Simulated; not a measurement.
Al₃Ni₅ at several levels of theory

Method: plane-wave DFT with PAW. The atoms stay where they are, in a cell that isn't relaxed at these levels; pressure is positive in compression.

```yaml
crystal:
  lattice:
    - [3.27785, -3.70047, 0.00000]
    - [3.27785, 3.70047, 0.00000]
    - [0.00000, 0.00000, 3.72527]
  atoms:
    - { symbol: Al, position: [0.50000, 0.50000, 0.00000] }
    - { symbol: Al, position: [0.77874, 0.22126, 0.50000] }
    - { symbol: Al, position: [0.22126, 0.77874, 0.50000] }
    - { symbol: Ni, position: [0.00000, 0.00000, 0.00000] }
    - { symbol: Ni, position: [0.00000, 0.50000, 0.00000] }
    - { symbol: Ni, position: [0.50000, 0.00000, 0.00000] }
    - { symbol: Ni, position: [0.27589, 0.27589, 0.50000] }
    - { symbol: Ni, position: [0.72411, 0.72411, 0.50000] }
```

- occupation rule: Gaussian smearing, 0.1 eV
- spin treatment: unpolarised

```json
{"functional": "PBE", "mesh": "8×8×10", "cutoff (eV)": "420", "gap on mesh (eV)": "metal", "P (GPa)": "6.9", "largest force (eV/Å)": "0.042"}
{"functional": "r2SCAN", "mesh": "8×8×10", "cutoff (eV)": "500", "gap on mesh (eV)": "metal", "P (GPa)": "0.7", "largest force (eV/Å)": "0.019"}
```

Question: What do the runs give for LDA, PBEsol?

Answer: They give:

| functional | mesh | cutoff (eV) | gap on mesh (eV) | P (GPa) | largest force (eV/Å) |
| --- | --- | --- | --- | --- | --- |
| LDA | 8×8×10 | 420 | metal | -5.9 | 0.109 |
| PBEsol | 8×8×10 | 420 | metal | 0.2 | 0.042 |

Wall times with 8 atoms in the input: PBEsol single point, 39 s; LDA single point, 39 s; PBE single point, 48 s; r2SCAN single point, 2.1 min. They ran on 2 threads of Arm Neoverse N1 or Intel Xeon at 2.5 GHz (Skylake/Cascade Lake). Launch command: `dft run input.yaml --threads 2 --pin off --max-ram 5120MiB --backend cpu --events-out ev --progress --plain --runs-dir out`. This isn't a like-for-like benchmark. The hosts were shared with other jobs. The program was a development build.
